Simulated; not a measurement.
Input and command of a calculation (plane waves; scalar-relativistic PAW potentials unless the input names others):

```yaml
crystal:
  lattice:
    - [2.8101831222, 0.0, 0.0]
    - [-1.4050915611, 2.4336899731, 0.0]
    - [0.0, 0.0, 26.8115356459]
  atoms:
    - { symbol: O, position: [0.0, 0.0, 0.3170277194] }
    - { symbol: Co, position: [0.3333333333, 0.6666666667, 0.3529535203] }
    - { symbol: O, position: [0.6666666667, 0.3333333333, 0.3888793213] }
    - { symbol: Pt, position: [0.6666666667, 0.3333333333, 0.4629597738] }
    - { symbol: O, position: [0.6666666667, 0.3333333333, 0.5374449074] }
    - { symbol: Co, position: [0.0, 0.0, 0.5740146947] }
    - { symbol: O, position: [0.3333333333, 0.6666666667, 0.6098703065] }
    - { symbol: Pt, position: [0.3333333333, 0.6666666667, 0.6866425124] }
basis:
  ecutwfc: 420
kpoints:
  mp_grid: { grid: [12, 12, 1] }
hamiltonian:
  x: pbesol
scf:
  occupations: { method: gaussian, width: 0.1 }
  max_iter: 100
output:
  forces: true
  eigenvalues: true
efield:
  axis: 3
  dipole_correction: true
  ramp_width: 0.04
```

```bash
dft run input.yaml --threads 2 --pin off --max-ram 5120MiB --backend cpu --events-out ev --progress --plain --runs-dir out
```

Question: What will the program do with this input?

Answer: The program refuses it, because of a misspelt key (the key hamiltonian.xc typed as x). With the key spelt rightly it is accepted.

Abridged log:
```
Error: YAML parse error: error: line 20 column 3: unknown field `x`, expected one of xc, dispersion, noncollinear_xc, pseudopotentials, hubbard, deformation_potential_offset, integrals
  --> <input>:20:3
   |
18 |   mp_grid: { grid: [12, 12, 1] }
19 | hamiltonian:
20 |   x: pbesol
   |   ^ unknown field `x`, expected one of xc, dispersion, noncollinear_xc, pseudopotentials, hubbard, deformation_potential_offset, integrals
21 | scf:
22 |   occupations: { method: gaussian, width: 0.1 }
   |
```